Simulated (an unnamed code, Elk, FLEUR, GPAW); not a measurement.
# Equation of state of Au under LDA

```
CELL_PARAMETERS angstrom
0.00000 2.03500 2.03500
2.03500 0.00000 2.03500
2.03500 2.03500 0.00000
ATOMIC_POSITIONS crystal
Au 0.00000 0.00000 0.00000
```

The cell was scaled at fixed shape and fractions and run with the unnamed code, all-electron LAPW, scalar-relativistic; LDA, k mesh 11 × 11 × 11 on the cell of 1 atom, fermi-dirac occupations of 0.05 eV, no spin polarisation, no spin-orbit coupling. Energies are those that the program minimises, any entropy of the smearing included. For a metal such a mesh isn't converged to the digits shown.

```csv
V (Å³/atom),energy over the lowest row (meV/atom)
15.8435,21.64
16.1806,5.94
16.5177,0.00
16.8548,2.59
17.1919,?
17.5290,29.20
17.8661,51.41
```

**Question.** Fit the third-order Birch-Murnaghan form, give V0, B0 and B′, and predict the energy left open.

**Answer.** With y = (V0/V)^(2/3), E = E0 + (9 V0 B0/16) [(y - 1)³ B′ + (y - 1)² (6 - 4y)]. Least squares through the rows shown give V0 = 16.5769 Å³/atom, E0 = -0.13 meV, B0 = 194.5 GPa (1 eV/Å³ = 160.218 GPa) and B′ = 5.65, with a largest miss of 0.01 meV. At V = 17.1919 the form with these constants gives 12.64 meV; the run gave 12.65 meV an atom. Other set-ups at this level, from all their volumes (Å³/atom, GPa): Elk, all-electron APW+lo, large basis: V0 16.577, B0 193.7; FLEUR, all-electron, FLAPW: V0 16.576, B0 194.7; GPAW, the program's PAW data sets (release 1.2.1) made for this functional: V0 16.889, B0 192.3; GPAW, PAW data sets generated for this functional: V0 16.889, B0 192.3. Measured volume: 16.96 Å³/atom at 298.15 K (a printed reference work), so the fit lies -2.3 % from it. The runs are for a static lattice.

Wall-clock times, where recorded: LDA equation of state in the unnamed code, 48 s on one thread, on Arm Neoverse V1. The hosts were shared with other jobs. The unnamed code was a development build.
